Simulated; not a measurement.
## Na6S2ClO8F — 17O NMR of the central transition

Cell: a computed structure from the Materials Project (it need not be an observed phase), atoms as given.

```cif
data_Na6S2ClO8F
_symmetry_space_group_name_H-M 'Fm-3m'
_symmetry_Int_Tables_number 225
_cell_length_a 9.9896
_cell_length_b 9.9896
_cell_length_c 9.9896
_cell_angle_alpha 90.000
_cell_angle_beta 90.000
_cell_angle_gamma 90.000
loop_
_atom_site_label
_atom_site_type_symbol
_atom_site_symmetry_multiplicity
_atom_site_Wyckoff_symbol
_atom_site_fract_x
_atom_site_fract_y
_atom_site_fract_z
Na Na 24 e 0.2218 0.5000 0.5000
S S 8 c 0.7500 0.7500 0.7500
Cl Cl 4 b 0.5000 0.5000 0.5000
O O 32 f 0.3355 0.1645 0.3355
F F 4 a 0.0000 0.0000 0.0000
```

One atom of each set is listed; the run and its k-mesh use a cell of 18 atoms with edges of 7.06, 7.06, 7.06 Å.

All values are calculated (DFT, r2SCAN, plane waves and PAW, scalar-relativistic, 500 eV cutoff, Γ-centred 4×4×4 k-points, Fermi–Dirac smearing 0.02 eV), not measured.

17O has I = 5/2 and Q = -25.58 mb (Pyykkö 2018); at 28.2 T its Larmor frequency is ν₀ = 162.8 MHz. Only the quadrupole interaction is simulated: positions count from each site's isotropic chemical shift, and J coupling is left out, as are shift anisotropy and dipolar coupling, which fast spinning averages.

Simulated pattern of one O site (fast magic-angle spinning, Gaussian broadening 0.2 kHz):

offset (kHz), height and a bar:
```
   -6.500          0 
   -6.348          0 
   -6.195          3 #
   -6.042          5 #
   -5.890          5 #
   -5.737          5 #
   -5.584          5 #
   -5.432          5 #
   -5.279          5 #
   -5.126          5 ##
   -4.974          5 ##
   -4.821          5 ##
   -4.668          5 ##
   -4.515          6 ##
   -4.363          6 ##
   -4.210          6 ##
   -4.057         15 ####
   -3.905         65 ###################
   -3.752         73 ######################
   -3.599         51 ###############
   -3.447         43 #############
   -3.294         38 ############
   -3.141         36 ###########
   -2.989         34 ##########
   -2.836         34 ##########
   -2.683         33 ##########
   -2.531         33 ##########
   -2.378         33 ##########
   -2.225         34 ##########
   -2.073         35 ##########
   -1.920         36 ###########
   -1.767         38 ###########
   -1.614         41 ############
   -1.462         45 ##############
   -1.309         52 ################
   -1.156         67 ####################
   -1.004        100 ##############################
   -0.851         67 ####################
   -0.698          6 ##
   -0.546          0
```

(1) Which |C_Q| and η does the pattern imply?

## Answers

(1) The pattern spans 5.34 kHz before broadening and its centre of gravity is at -2.49 kHz, which fixes P_Q; the places of the horns and steps fix η. That gives P_Q = 8.23 MHz, |C_Q| = 8.23 MHz and η = 0.00. The sign of C_Q can't be read from the pattern.

An axis of threefold or higher order runs through O, so V_zz lies along it and η is zero.

The run took 27 s of wall time (27 s of CPU time) and 1.3 GiB at its peak, on 1 thread of Intel Xeon Platinum 8375C CPU @ 2.90GHz (Ice Lake) (x86_64; 16 cores open to the job, memory cap 2.5 GiB, no GPU), a shared host with a load of 0.4 a core.
